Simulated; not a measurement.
ZrO2 with fluorine replacing O: gradients before and after relaxing the atoms

Start: a supercell of ZrO2 (baddeleyite type, P2_1/c) built from an entry of the Crystallography Open Database (COD; perhaps a calculated or model structure), with all atoms left at the host's positions.

```xyz
48
Lattice="-5.9965 5.2023 5.2552 4.3009 -5.2023 5.2552 5.9965 5.2023 -5.2552" Properties=species:S:1:pos:R:3 pbc="T T T"
Zr    1.2449    0.2065    1.0983
Zr    0.3971    0.2065    6.3535
Zr    1.2449    5.4088    1.0983
Zr    6.3936    0.2065    1.0983
Zr    3.4799    2.8077    1.5293
Zr   -1.6688    8.0100    1.5293
Zr   -2.5165    2.8077    6.7844
Zr   -1.6688    2.8077    1.5293
Zr    3.0560    4.9958    4.1568
Zr    3.9038    4.9958   -1.0983
Zr    3.0560   -0.2065    4.1568
Zr   -2.0927    4.9958    4.1568
Zr    0.8210    2.3946    3.7259
Zr    5.9697   -2.8077    3.7259
Zr    6.8175    2.3946   -1.5293
Zr    5.9697    2.3946    3.7259
O     1.9055    3.9324    2.5183
O     7.0542   -1.2699    2.5183
O     1.9055   -1.2699    2.5183
O     1.0578   -1.2699    7.7734
O     2.8193    1.3313    0.1093
O     1.9715    1.3313    5.3645
O     2.8193    6.5336    0.1093
O     7.9680    1.3313    0.1093
O     2.3954    1.2699    2.7369
O    -2.7533    6.4722    2.7369
O     2.3954    6.4722    2.7369
O     3.2432    6.4722   -2.5183
O     1.4816    3.8710    5.1459
O     2.3294    3.8710   -0.1093
O     1.4816   -1.3313    5.1459
O    -3.6671    3.8710    5.1459
F     0.0637    1.7246    1.8199
O    -0.7840    1.7246    7.0750
O     0.0637    6.9269    1.8199
O     5.2124    1.7246    1.8199
O     4.6611    4.3257    0.8077
O    -0.4876    9.5280    0.8077
O    -1.3354    4.3257    6.0629
O    -0.4876    4.3257    0.8077
O     4.2372    3.4777    3.4353
O     5.0850    3.4777   -1.8199
O     4.2372   -1.7246    3.4353
O    -0.9115    3.4777    3.4353
O    -0.3601    0.8766    4.4474
O     4.7886   -4.3257    4.4474
O     5.6363    0.8766   -0.8077
O     4.7886    0.8766    4.4474
```

Sites (sets of like atoms) are named by element and the number of their first atom in this list.

Method: Kohn–Sham DFT, PBE, plane waves and PAW, scalar-relativistic, 420 eV cutoff, Γ-centred 3×3×3 k-points, Fermi–Dirac smearing 0.01 eV, cell charge +1.

The largest force at the start is 3.8 eV/Å. Relaxing the ions at fixed cell moves them by 0.143 Å at most (atom 8, Zr) and 0.046 Å rms.

| site | atom | moved (Å) | first shell before | first shell after | V_zz before (10²¹ V/m²) | η before |
| --- | --- | --- | --- | --- | --- | --- |
| Zr1 | 1 | 0.127 | 1 F at 2.05 Å, 6 O at 2.06–2.27 Å | 6 O at 2.04–2.23 Å, 1 F at 2.19 Å | 8.89 | 0.54 |
| Zr2 | 2 | 0.041 | 7 O at 2.05–2.27 Å | 7 O at 2.03–2.27 Å | 5.18 | 0.22 |
| Zr5 | 5 | 0.023 | 7 O at 2.05–2.27 Å | 7 O at 2.05–2.30 Å | 5.15 | 0.13 |
| Zr8 | 8 | 0.143 | 6 O at 2.05–2.27 Å, 1 F at 2.06 Å | 6 O at 2.04–2.23 Å, 1 F at 2.17 Å | -7.68 | 0.93 |
| Zr11 | 11 | 0.025 | 7 O at 2.05–2.27 Å | 7 O at 2.04–2.27 Å | 5.22 | 0.20 |
| Zr13 | 13 | 0.088 | 6 O at 2.05–2.27 Å, 1 F at 2.16 Å | 6 O at 2.05–2.21 Å, 1 F at 2.31 Å | 9.21 | 0.36 |
| Zr16 | 16 | 0.040 | 7 O at 2.05–2.27 Å | 7 O at 2.03–2.28 Å | 5.09 | 0.15 |
| O19 | 19 | 0.030 | 4 Zr at 2.15–2.27 Å | 4 Zr at 2.12–2.25 Å | 0.98 | 0.90 |
| O22 | 22 | 0.027 | 4 Zr at 2.15–2.27 Å | 4 Zr at 2.16–2.27 Å | 0.93 | 0.19 |
| O24 | 24 | 0.033 | 4 Zr at 2.15–2.27 Å | 4 Zr at 2.13–2.26 Å | -1.10 | 0.76 |
| O25 | 25 | 0.099 | 4 Zr at 2.15–2.27 Å | 4 Zr at 2.16–2.30 Å | 1.26 | 0.86 |
| O31 | 31 | 0.032 | 4 Zr at 2.15–2.27 Å | 4 Zr at 2.16–2.24 Å | 0.75 | 0.77 |
| O32 | 32 | 0.005 | 4 Zr at 2.15–2.27 Å | 4 Zr at 2.12–2.29 Å | 1.79 | 0.42 |
| F | 33 | 0.078 | 3 Zr at 2.05–2.16 Å | 3 Zr at 2.17–2.31 Å | -4.02 | 0.78 |
| O44 | 44 | 0.047 | 3 Zr at 2.05–2.16 Å | 3 Zr at 2.06–2.17 Å | 1.86 | 0.61 |
| O46 | 46 | 0.020 | 3 Zr at 2.05–2.16 Å | 3 Zr at 2.05–2.16 Å | -0.86 | 0.59 |

**Question.** What are V_zz and η after the relaxation?

**Answer.** 

| site | atom | V_zz after | η after | change of V_zz |
| --- | --- | --- | --- | --- |
| Zr1 | 1 | 8.41 | 0.35 | -0.48 |
| Zr2 | 2 | 4.74 | 0.32 | -0.44 |
| Zr5 | 5 | 5.76 | 0.19 | +0.61 |
| Zr8 | 8 | 6.18 | 0.72 | – |
| Zr11 | 11 | 6.26 | 0.27 | +1.04 |
| Zr13 | 13 | 9.10 | 0.75 | -0.11 |
| Zr16 | 16 | 5.51 | 0.31 | +0.42 |
| O19 | 19 | 1.37 | 0.25 | +0.39 |
| O22 | 22 | 1.37 | 0.48 | +0.44 |
| O24 | 24 | 1.15 | 0.93 | – |
| O25 | 25 | 0.57 | 0.18 | -0.69 |
| O31 | 31 | 0.83 | 0.80 | +0.08 |
| O32 | 32 | 1.05 | 0.95 | -0.74 |
| F | 33 | -4.78 | 1.00 | -0.76 |
| O44 | 44 | -1.54 | 0.24 | – |
| O46 | 46 | 0.88 | 0.36 | – |

The largest change of V_zz along a kept axis is on Zr11, from 5.22 to 6.26. The whole tensor moves most on Zr13, by 3.06 along its most changed direction. In per cent, |V_zz| changes by -8 to +20 on Zr, -55 to +47 on O, +19 on F (all sites that start above 0.5, bar those whose gradient vanishes or changes sign or whose main axis turns by over 40°). Where |V_zz| stays above 0.1 and the axes keep their order, η moves most on O19, from 0.90 to 0.25. On Zr11, Zr5, Zr16, O25, O22, O31 V_xx and V_yy change places (or their axes turn by over 50°), so the two values of η hide a larger change. On Zr8, O44, O24, O46, O28, O45 (not all in the table) the largest principal value lies along another axis in the second run, so the two V_zz can't be compared directly. The table leaves out 32 of the 48 sites, with |V_zz| up to 5.91; their tensors move by 1.26 at most along any direction. The statements above cover all sites. The host's own positions weren't relaxed first, so part of the change far from the defect can be the host's relaxation.

The defect repeats with the cell of 48 atoms, so it feels its images: sites between two images don't show the values beside a lone defect, and zeros or small values of η there can come from the images' arrangement. O and Zr carry a gradient in the pure host already, so the values there aren't the defect's effect alone. A uniform background compensates the cell's charge. Without spin–orbit coupling (the program notes it for Zr) the gradients can shift by some per cent, and by up to a factor of two, as the program warns. The cell keeps the host's lattice, where the PBE pressure is 6 GPa (in a charged cell this depends on the convention for the mean potential).
Before: The neighbours have not yet relaxed around the defect (largest force 3.8 eV/Å), so the values at and beside it are those of a strained start, not of the defect in a real crystal.

Time and hardware: of two timed runs behind this (inputs of 48 atoms), the shorter took 2 min of wall time and the longer 8.8 min, on 4 threads of AMD EPYC 7R43 (Zen 3). Launch command: `dft run input.yaml --threads 4 --pin off --max-ram 8192MiB --backend cpu --events-out ev --progress --plain --runs-dir out`. The machines were shared with other jobs. The program was a development build.
